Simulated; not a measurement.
PI3: input, output and frames of a trajectory

The calculation used DFT PBE+D3(BJ), scalar-relativistic, plane waves, PAW. Settings: plane waves to 420 eV, k-mesh 2×2×1 (shifted by 0.5, 0.5, 0.0 steps), Fermi–Dirac smearing 0.22 eV. The mesh is coarse. No spin polarisation.

16 atoms, starting at 1.10 times the perfect crystal's volume (space group P6_3, the cell as given, not relaxed at this level); Langevin thermostat and barostat at 2600 K (friction 0.005 fs⁻¹), target pressure 0 GPa; 15 steps of 6 fs. The run is short and not equilibrated. The steps keep the starting cell's plane waves. The time step is on the long side.

The calculation finished and met its thresholds.

Command:
```bash
dft run input.yaml --threads 4 --pin off --max-ram 5120MiB --backend cpu --events-out ev --progress --plain --runs-dir out
```

Input:
```yaml
crystal:
  lattice:
    - [3.7547146756, -6.5033565862, 0.0]
    - [0.0, 0.0, 7.8857957858]
    - [-11.264144027, -6.5033565861, 0.0]
  atoms:
    - { symbol: P, position: [0.5, 0.63847451, 0.1666666667] }
    - { symbol: P, position: [0.0, 0.63847451, 0.6666666667] }
    - { symbol: P, position: [0.0, 0.13847451, 0.3333333333] }
    - { symbol: P, position: [0.5, 0.13847451, 0.8333333333] }
    - { symbol: I, position: [0.36578254, 0.50250916, 0.32721055] }
    - { symbol: I, position: [0.86578254, 0.50250916, 0.82721055] }
    - { symbol: I, position: [0.13421746, 0.00250916, 0.17278945] }
    - { symbol: I, position: [0.63421746, 0.00250916, 0.67278945] }
    - { symbol: I, position: [0.692075445, 0.00250916, 0.346496545] }
    - { symbol: I, position: [0.192075445, 0.00250916, 0.846496545] }
    - { symbol: I, position: [0.326292905, 0.50250916, 0.019285995] }
    - { symbol: I, position: [0.826292905, 0.50250916, 0.519285995] }
    - { symbol: I, position: [0.807924555, 0.50250916, 0.153503455] }
    - { symbol: I, position: [0.307924555, 0.50250916, 0.653503455] }
    - { symbol: I, position: [0.173707095, 0.00250916, 0.480714005] }
    - { symbol: I, position: [0.673707095, 0.00250916, 0.980714005] }
basis:
  ecutwfc: 420
kpoints:
  mp_grid: { grid: [2, 2, 1], shift: [0.5, 0.5, 0.0] }
hamiltonian:
  xc: pbe
  dispersion: d3bj
scf:
  occupations: { method: fermi_dirac, width: 0.2241 }
  lower_state_search: "off"
  convergence: { dr2_threshold: 1.0e-07 }
output:
  forces: true
  stress: true
md:
  timestep: 6.0
  n_steps: 15
  ensemble: npt_langevin
  temperature: 2600.0
  initial_velocities: maxwell_boltzmann
  seed: 78849
  friction: 0.005
  pressure: 0.0
```

Output (its end):
```
...
--- Per-component energies (eV) ---
  E_band       = -5261.547903
  E_kinetic    = 2529.431272
  E_local      = -29233.551186  (includes V_loc(G=0)·N_el)
  E_nonlocal   = -959.865911
  E_hartree    = 14591.592828
  E_xc         = -1769.392470
  E_vxc        = -1767.456812  (∫ρ·V_xc dr)
  E_paw        = -60063.431501  (= ΣΔE_a)
  E_vpaw       = -5013.272017  (= ΣTr[D̂ρ^β])
  E_aug_tail   = -0.000105  (compensation charges beyond the density's cutoff)
  E_ewald      = -18270.459325
  E_disp       = -3.554917  (pairwise vdW)
  E_smearing   = -0.488515  (= −TS)
  E_closure    = -0.000000  (closes the sum)
  Σ components = -93179.719829   (vs F -93179.719829, Δ=0.00e0)
--- Forces (eV/Å), atoms counted from 1 ---
  atom   1  P     -1.12172471    -0.76465183    -0.64509708
  atom   2  P     -1.51155000    -0.52472527     0.17624422
  atom   3  P     -1.03647006    -0.53012415    -0.74009392
  atom   4  P     -3.31648699    -0.03388521     0.62419296
  atom   5  I     -0.45935348     0.06957705     0.66195639
  atom   6  I      0.42751760     0.23371906     0.43955066
  atom   7  I      0.91501567     0.02135533    -0.12739704
  atom   8  I      2.59989040     0.66368836    -0.94437140
  atom   9  I     -0.26830428     1.28494931     0.13918724
  atom  10  I      0.83049615    -0.57428652     0.33791602
  atom  11  I      0.74797299     0.73663440    -0.11193502
  atom  12  I      0.56872292     0.25432095    -0.27416376
  atom  13  I      0.85641380    -0.06279729     0.17138298
  atom  14  I      0.48597438    -0.00372480    -0.18525099
  atom  15  I      0.33051200    -0.72032640     0.48874020
  atom  16  I     -0.04862764    -0.04970625    -0.01085422
  max |Σ_I F_I| component: 1.67e-5 eV/Å
--- Stress (GPa, compression-positive) ---
        0.770004       0.287791      -1.518649
        0.287792       0.489561      -0.351561
       -1.518649      -0.351561      -1.022607
  P = ⅓ Tr σ = 0.0790 GPa (0.790 kbar)
--- MD trajectory: 15 steps, t = 0.0 → 90.0 fs ---
  final state: T = 1826.6 K   F+E_penalty+E_count = -93179.71976356 eV   E_kin = 3.777775 eV
  conserved energy: peak-to-peak 2.930e-2 eV (1.831e-3 eV/atom) over 90.0 fs
  cell: V = 766.9846 Å³ at the end; means of 16 rows, the approach among them: V = 768.4484 Å³, P_inst = 0.0287 GPa
  mean static stress (GPa): xx -0.2343  yy -0.6345  zz -0.8814  yz -0.1398  xz 0.4063  xy 0.1350
  the result is of one more SCF, on plane waves selected at the last cell: its energy does not rank with the rows'
```

Frames along the run (Å, eV/Å; dE is the potential energy from the first frame):

```xyz
16
Lattice="3.755 -6.503 0.000 0.000 0.000 7.886 -11.264 -6.503 0.000" Properties=species:S:1:pos:R:3:forces:R:3 pbc="T T T" time_fs=0.00 dE_eV=0.0000 T_K=2438
P     0.000   -4.336    5.035    0.000   -0.021   -0.611
P    -7.509   -4.336    5.035    0.000   -0.021   -0.611
P    -3.755   -2.168    1.092    0.000    0.021   -0.611
P    -7.509   -8.671    1.092    0.000    0.021   -0.611
I    -2.312   -4.507    3.963    0.514    0.029    0.207
I    -6.067  -11.010    3.963    0.514    0.029    0.207
I    -1.442   -1.997    0.020   -0.514   -0.029    0.206
I    -5.197   -8.500    0.020   -0.514   -0.029    0.207
I    -1.304   -6.754    0.020    0.275   -0.425    0.204
I    -8.814   -6.754    0.020    0.275   -0.425    0.204
I     1.008   -2.247    3.963   -0.237   -0.436    0.200
I    -2.747   -8.751    3.963   -0.237   -0.436    0.200
I     1.304   -6.253    3.963   -0.275    0.425    0.204
I    -6.205   -6.253    3.963   -0.275    0.425    0.204
I    -4.763   -4.256    0.020    0.237    0.436    0.200
I    -8.517  -10.759    0.020    0.237    0.436    0.200
16
Lattice="3.755 -6.503 0.000 0.000 0.000 7.885 -11.264 -6.503 0.000" Properties=species:S:1:pos:R:3:forces:R:3 pbc="T T T" time_fs=6.00 dE_eV=0.0826 T_K=2323
P    -0.034   -4.352    5.032    0.494    0.094   -0.468
P    -7.524   -4.353    5.090    0.143    0.067   -1.021
P    -3.763   -2.181    1.155   -0.033    0.077   -0.845
P    -7.624   -8.649    1.045    0.699   -0.227   -0.210
I    -2.244   -4.516    3.938    0.017    0.003    0.021
I    -6.047  -11.036    3.946    0.555    0.011    0.315
I    -1.469   -2.008    0.011   -0.552   -0.042    0.284
I    -5.210   -8.489    0.030   -0.696    0.002    0.246
I    -1.308   -6.758    0.061    0.301   -0.482    0.288
I    -8.845   -6.764    0.030   -0.022   -0.041   -0.103
I     1.017   -2.236    3.982   -0.280   -0.481    0.237
I    -2.779   -8.726    3.965   -0.294   -0.617    0.361
I     1.305   -6.239    3.942   -0.241    0.374    0.215
I    -6.158   -6.235    3.954   -0.400    0.543    0.359
I    -4.791   -4.251    0.049    0.277    0.451    0.260
I    -8.480  -10.762   -0.016    0.030    0.268    0.060
16
Lattice="3.754 -6.502 0.000 0.000 0.000 7.884 -11.262 -6.502 0.000" Properties=species:S:1:pos:R:3:forces:R:3 pbc="T T T" time_fs=12.00 dE_eV=0.2947 T_K=2307
P    -0.060   -4.360    5.023    1.094    0.172   -0.175
P    -7.542   -4.369    5.135    0.289    0.145   -1.297
P    -3.775   -2.195    1.201   -0.029    0.127   -0.966
P    -7.728   -8.632    0.998    1.353   -0.535    0.332
I    -2.175   -4.521    3.909   -0.634   -0.030   -0.270
I    -6.023  -11.062    3.931    0.538   -0.005    0.379
I    -1.497   -2.022   -0.004   -0.560   -0.053    0.338
I    -5.225   -8.487    0.041   -0.781    0.037    0.240
I    -1.307   -6.763    0.103    0.290   -0.488    0.325
I    -8.881   -6.771    0.040   -0.372    0.468   -0.464
I     1.025   -2.224    4.003   -0.288   -0.482    0.240
I    -2.812   -8.699    3.973   -0.319   -0.736    0.467
I     1.307   -6.227    3.925   -0.188    0.322    0.216
I    -6.110   -6.216    3.953   -0.501    0.612    0.475
I    -4.821   -4.241    0.075    0.288    0.419    0.282
I    -8.446  -10.757   -0.047   -0.178    0.028   -0.123
16
Lattice="3.753 -6.500 0.000 0.000 0.000 7.882 -11.259 -6.500 0.000" Properties=species:S:1:pos:R:3:forces:R:3 pbc="T T T" time_fs=24.00 dE_eV=0.8204 T_K=2245
P    -0.091   -4.361    4.984    2.462    0.281    0.726
P    -7.577   -4.402    5.171    0.682    0.288   -1.388
P    -3.799   -2.222    1.260   -0.001    0.221   -0.861
P    -7.894   -8.632    0.967    2.133   -0.712    1.017
I    -2.050   -4.528    3.837   -2.201   -0.119   -1.102
I    -5.963  -11.116    3.909    0.280   -0.045    0.304
I    -1.579   -2.043   -0.036   -0.390   -0.081    0.331
I    -5.258   -8.491    0.069   -0.858    0.089    0.264
I    -1.301   -6.801    0.175    0.149   -0.299    0.284
I    -8.963   -6.786    0.040   -0.757    1.082   -0.873
I     1.024   -2.192    4.039   -0.241   -0.430    0.192
I    -2.870   -8.639    3.995   -0.321   -0.855    0.537
I     1.311   -6.203    3.884   -0.039    0.232    0.210
I    -6.013   -6.173    3.952   -0.642    0.642    0.589
I    -4.892   -4.201    0.142    0.226    0.169    0.205
I    -8.390  -10.746   -0.088   -0.482   -0.464   -0.437
16
Lattice="3.753 -6.500 0.000 0.000 0.000 7.882 -11.258 -6.500 0.000" Properties=species:S:1:pos:R:3:forces:R:3 pbc="T T T" time_fs=30.00 dE_eV=0.9444 T_K=2484
P    -0.072   -4.350    4.964    2.606    0.285    0.958
P    -7.598   -4.409    5.166    0.990    0.339   -1.230
P    -3.815   -2.247    1.278    0.118    0.375   -0.614
P    -7.950   -8.641    0.976    2.206   -0.585    1.061
I    -2.000   -4.531    3.797   -2.523   -0.142   -1.268
I    -5.932  -11.144    3.904    0.005   -0.070    0.144
I    -1.630   -2.048   -0.051   -0.238   -0.104    0.283
I    -5.281   -8.492    0.081   -0.862    0.108    0.293
I    -1.299   -6.835    0.212    0.022   -0.107    0.215
I    -9.005   -6.797    0.031   -0.751    1.081   -0.876
I     1.007   -2.169    4.047   -0.168   -0.371    0.153
I    -2.902   -8.610    4.012   -0.313   -0.872    0.525
I     1.318   -6.186    3.860    0.066    0.187    0.199
I    -5.969   -6.150    3.948   -0.690    0.636    0.610
I    -4.923   -4.168    0.184    0.083   -0.152    0.055
I    -8.371  -10.739   -0.111   -0.552   -0.609   -0.509
16
Lattice="3.753 -6.500 0.000 0.000 0.000 7.881 -11.258 -6.500 0.000" Properties=species:S:1:pos:R:3:forces:R:3 pbc="T T T" time_fs=36.00 dE_eV=0.9196 T_K=2384
P    -0.021   -4.330    4.955    2.099    0.198    0.807
P    -7.606   -4.410    5.145    1.388    0.411   -0.896
P    -3.819   -2.265    1.279    0.271    0.535   -0.161
P    -7.990   -8.658    0.993    2.090   -0.330    0.861
I    -1.954   -4.536    3.759   -2.256   -0.116   -1.047
I    -5.894  -11.170    3.905   -0.409   -0.116   -0.126
I    -1.676   -2.051   -0.061   -0.002   -0.108    0.156
I    -5.300   -8.495    0.093   -0.879    0.125    0.330
I    -1.303   -6.876    0.245   -0.145    0.176    0.086
I    -9.052   -6.806    0.016   -0.594    0.832   -0.722
I     0.983   -2.148    4.047   -0.052   -0.269    0.107
I    -2.935   -8.581    4.034   -0.293   -0.872    0.489
I     1.328   -6.169    3.836    0.191    0.145    0.193
I    -5.927   -6.124    3.947   -0.705    0.607    0.591
I    -4.945   -4.135    0.232   -0.135   -0.591   -0.167
I    -8.358  -10.739   -0.140   -0.569   -0.629   -0.501
16
Lattice="3.752 -6.498 0.000 0.000 0.000 7.879 -11.254 -6.498 0.000" Properties=species:S:1:pos:R:3:forces:R:3 pbc="T T T" time_fs=48.00 dE_eV=0.9233 T_K=2210
P     0.111   -4.294    4.982    0.741   -0.096    0.228
P    -7.591   -4.402    5.083    2.296    0.593    0.048
P    -3.798   -2.245    1.293    0.497    0.219    0.688
P    -8.002   -8.715    1.047    1.545    0.332   -0.036
I    -1.860   -4.546    3.701   -1.469   -0.029   -0.364
I    -5.807  -11.213    3.907   -1.474   -0.273   -0.821
I    -1.749   -2.052   -0.074    0.537   -0.079   -0.162
I    -5.332   -8.503    0.115   -0.937    0.133    0.426
I    -1.310   -6.965    0.310   -0.654    1.056   -0.294
I    -9.142   -6.831   -0.025   -0.035   -0.022   -0.114
I     0.919   -2.123    4.044    0.243    0.031    0.019
I    -2.990   -8.533    4.081   -0.215   -0.804    0.370
I     1.341   -6.148    3.802    0.465    0.051    0.194
I    -5.862   -6.072    3.960   -0.643    0.505    0.482
I    -4.981   -4.075    0.332   -0.391   -1.181   -0.368
I    -8.333  -10.754   -0.207   -0.508   -0.435   -0.296
16
Lattice="3.751 -6.497 0.000 0.000 0.000 7.877 -11.252 -6.497 0.000" Properties=species:S:1:pos:R:3:forces:R:3 pbc="T T T" time_fs=54.00 dE_eV=1.0394 T_K=1862
P     0.170   -4.254    4.996    0.256   -0.412    0.030
P    -7.566   -4.386    5.062    2.481    0.625    0.346
P    -3.778   -2.209    1.304    0.512   -0.459    1.103
P    -7.967   -8.739    1.090    1.229    0.416   -0.631
I    -1.815   -4.555    3.676   -1.232    0.010   -0.113
I    -5.768  -11.224    3.905   -1.778   -0.329   -1.007
I    -1.788   -2.050   -0.082    0.890   -0.061   -0.383
I    -5.344   -8.510    0.127   -0.966    0.134    0.481
I    -1.308   -7.004    0.344   -1.090    1.726   -0.591
I    -9.185   -6.848   -0.035    0.236   -0.363    0.191
I     0.881   -2.105    4.040    0.403    0.276   -0.076
I    -3.015   -8.508    4.101   -0.159   -0.759    0.314
I     1.347   -6.141    3.792    0.554    0.082    0.237
I    -5.843   -6.054    3.965   -0.586    0.478    0.438
I    -5.007   -4.046    0.367   -0.326   -1.188   -0.282
I    -8.323  -10.767   -0.240   -0.423   -0.174   -0.055
16
Lattice="3.750 -6.495 0.000 0.000 0.000 7.876 -11.250 -6.495 0.000" Properties=species:S:1:pos:R:3:forces:R:3 pbc="T T T" time_fs=60.00 dE_eV=1.1445 T_K=1970
P     0.234   -4.205    5.007   -0.236   -0.874   -0.114
P    -7.509   -4.359    5.051    2.043    0.535    0.277
P    -3.746   -2.176    1.325    0.367   -1.041    1.440
P    -7.914   -8.753    1.121    0.951    0.383   -1.086
I    -1.781   -4.569    3.656   -0.954    0.065    0.147
I    -5.736  -11.238    3.903   -1.535   -0.289   -0.833
I    -1.825   -2.056   -0.090    1.272   -0.037   -0.647
I    -5.350   -8.517    0.141   -0.982    0.142    0.516
I    -1.310   -7.032    0.385   -1.436    2.238   -0.804
I    -9.224   -6.864   -0.040    0.444   -0.562    0.396
I     0.837   -2.083    4.040    0.564    0.616   -0.231
I    -3.044   -8.483    4.111   -0.069   -0.704    0.263
I     1.355   -6.141    3.780    0.610    0.150    0.281
I    -5.831   -6.040    3.964   -0.490    0.461    0.398
I    -5.030   -4.019    0.396   -0.223   -1.137   -0.163
I    -8.313  -10.776   -0.273   -0.329    0.054    0.161
16
Lattice="3.750 -6.495 0.000 0.000 0.000 7.876 -11.250 -6.495 0.000" Properties=species:S:1:pos:R:3:forces:R:3 pbc="T T T" time_fs=66.00 dE_eV=1.1964 T_K=1822
P     0.298   -4.162    5.024   -0.663   -1.349   -0.214
P    -7.429   -4.323    5.038    1.259    0.334    0.103
P    -3.701   -2.146    1.372   -0.068   -1.357    1.453
P    -7.843   -8.770    1.118    0.664    0.385   -1.229
I    -1.757   -4.585    3.644   -0.690    0.107    0.382
I    -5.710  -11.260    3.900   -1.026   -0.173   -0.499
I    -1.856   -2.068   -0.091    1.556   -0.009   -0.866
I    -5.357   -8.519    0.161   -0.919    0.153    0.487
I    -1.323   -7.053    0.427   -1.488    2.362   -0.811
I    -9.259   -6.881   -0.047    0.598   -0.649    0.490
I     0.795   -2.067    4.045    0.699    0.990   -0.396
I    -3.078   -8.461    4.116    0.052   -0.599    0.181
I     1.368   -6.136    3.760    0.645    0.204    0.314
I    -5.827   -6.030    3.960   -0.339    0.433    0.332
I    -5.056   -3.997    0.421   -0.031   -0.963    0.029
I    -8.302  -10.782   -0.306   -0.250    0.129    0.243
16
Lattice="3.750 -6.496 0.000 0.000 0.000 7.876 -11.251 -6.496 0.000" Properties=species:S:1:pos:R:3:forces:R:3 pbc="T T T" time_fs=72.00 dE_eV=1.2609 T_K=1751
P     0.354   -4.137    5.045   -0.939   -1.614   -0.313
P    -7.335   -4.284    5.024    0.369    0.063   -0.009
P    -3.660   -2.119    1.437   -0.475   -1.393    1.180
P    -7.752   -8.789    1.091    0.210    0.391   -1.073
I    -1.741   -4.600    3.632   -0.505    0.119    0.553
I    -5.688  -11.280    3.897   -0.474   -0.027   -0.157
I    -1.882   -2.080   -0.092    1.623    0.007   -0.919
I    -5.365   -8.514    0.181   -0.648    0.174    0.344
I    -1.341   -7.072    0.459   -1.332    2.262   -0.687
I    -9.286   -6.899   -0.051    0.709   -0.661    0.497
I     0.758   -2.057    4.048    0.770    1.230   -0.482
I    -3.114   -8.443    4.120    0.199   -0.425    0.065
I     1.384   -6.124    3.734    0.675    0.214    0.331
I    -5.826   -6.024    3.956   -0.147    0.377    0.226
I    -5.084   -3.975    0.441    0.141   -0.829    0.213
I    -8.293  -10.785   -0.336   -0.175    0.112    0.230
16
Lattice="3.750 -6.495 0.000 0.000 0.000 7.876 -11.250 -6.495 0.000" Properties=species:S:1:pos:R:3:forces:R:3 pbc="T T T" time_fs=84.00 dE_eV=1.7503 T_K=2011
P     0.429   -4.156    5.079   -1.129   -1.163   -0.525
P    -7.134   -4.211    5.033   -1.097   -0.421    0.032
P    -3.590   -2.087    1.605   -0.919   -0.908   -0.055
P    -7.571   -8.841    1.007   -1.853    0.197   -0.049
I    -1.714   -4.629    3.587   -0.437    0.084    0.675
I    -5.647  -11.303    3.896    0.289    0.196    0.327
I    -1.934   -2.094   -0.105    1.198    0.024   -0.468
I    -5.394   -8.490    0.242    1.177    0.404   -0.441
I    -1.390   -7.093    0.512   -0.658    1.663   -0.172
I    -9.320   -6.923   -0.042    0.821   -0.620    0.403
I     0.683   -2.042    4.056    0.772    1.012   -0.288
I    -3.195   -8.413    4.143    0.479    0.044   -0.178
I     1.406   -6.078    3.695    0.817    0.029    0.226
I    -5.832   -6.007    3.954    0.290    0.152   -0.039
I    -5.143   -3.937    0.476    0.318   -0.720    0.457
I    -8.259  -10.803   -0.412   -0.067    0.026    0.094
16
Lattice="3.749 -6.494 0.000 0.000 0.000 7.875 -11.248 -6.494 0.000" Properties=species:S:1:pos:R:3:forces:R:3 pbc="T T T" time_fs=90.00 dE_eV=2.2412 T_K=1827
P     0.446   -4.174    5.093   -1.122   -0.765   -0.645
P    -7.043   -4.186    5.044   -1.512   -0.525    0.176
P    -3.551   -2.092    1.699   -1.036   -0.530   -0.740
P    -7.515   -8.859    0.961   -3.317   -0.034    0.624
I    -1.706   -4.640    3.568   -0.459    0.070    0.662
I    -5.623  -11.308    3.897    0.427    0.234    0.440
I    -1.962   -2.099   -0.117    0.915    0.021   -0.127
I    -5.409   -8.477    0.281    2.600    0.664   -0.944
I    -1.420   -7.093    0.537   -0.268    1.285    0.139
I    -9.327   -6.940   -0.035    0.830   -0.574    0.338
I     0.647   -2.030    4.054    0.748    0.737   -0.112
I    -3.239   -8.400    4.168    0.569    0.254   -0.274
I     1.417   -6.054    3.678    0.856   -0.063    0.171
I    -5.835   -5.999    3.946    0.486   -0.004   -0.185
I    -5.178   -3.915    0.501    0.331   -0.720    0.489
I    -8.246  -10.805   -0.452   -0.049   -0.050   -0.011
```

Wall-clock times with 16 atoms in the input: PBE+D3(BJ) single point, 8.4 s; PBE+D3(BJ) dynamics run, 2.7 min. They ran on 4 threads (processor not recorded). This isn't a like-for-like benchmark. The program was a development build.
